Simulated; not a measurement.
Runs of the program on SiO2. Symmetry: P3_221, No. 154, trigonal system. Conventional cell: a = 4.917 Å, b = 4.917 Å, c = 5.432 Å, α = 90.00°, β = 90.00°, γ = 120.00°. Around Si (site symmetry 2) lie 4 O at 1.61 to 1.62 Å. O (site symmetry 1) is surrounded by 2 Si at 1.61 to 1.62 Å. The cell comes from a database or a generator and needn't be the stable form of this composition.

| task | level | potentials or basis | cell | k mesh | cutoff (eV) | points for each segment of the path | mesh quality | gap on the mesh (eV) | pressure (GPa) | relaxed volume (Å³/atom) | largest force (eV/Å) |
| --- | --- | --- | --- | --- | --- | --- | --- | --- | --- | --- | --- |
| relaxation of cell and atoms | BLYP+D3(BJ) | built-in PAW | relaxed | 6 × 6 × 5 | 420 | - | not flagged | 5.97 | 0.0 | (b) | - |
| single point | PBE | built-in PAW | as given | 2 × 2 × 2 | 420 | - | coarse | 5.98 | 5.5 | - | 0.29 |
| band structure | PBE | PseudoDojo standard (PBE files) | as given | 6 × 6 × 5 | 1143 | 10 | not flagged | (a) | 5.0 | - | 0.24 |
| relaxation of cell and atoms | PBEsol | built-in PAW | relaxed | 6 × 6 × 5 | 420 | - | not flagged | 5.72 | 0.0 | 12.82 | - |

Alike in all rows: no spin polarisation; smearing fermi-dirac 0.05 eV.

**Question.** Fill in the values left out.

**Answer.** (a) 5.99; (b) 12.36.

Caveats: some runs use coarse meshes; odd divisions of the mesh miss points on the zone boundary, where band edges often lie, so the gap on the mesh can be too wide (some runs); the plane-wave basis is chosen anew once the cell has moved, so the energies of steps on either side of that aren't comparable (some runs); the PAW data sets come from PBE, with cores solved anew for the run's functional, which leaves a small shift of forces and pressure (some runs).

A k mesh can miss the band edges.

Wall times with 9 atoms in the input: PBE single point, 0.42 s; PBEsol cell relaxation, 20 s; BLYP+D3(BJ) cell relaxation, 26 s; PBE band structure, 39 s. They ran on 4 threads of Arm Neoverse V2. Launch command: `dft run input.yaml --threads 4 --pin off --max-ram 11264MiB --backend cpu --events-out ev --progress --plain --runs-dir out`. The times give a sense of scale, and aren't a controlled comparison. The hosts were shared, and the program was a development build.
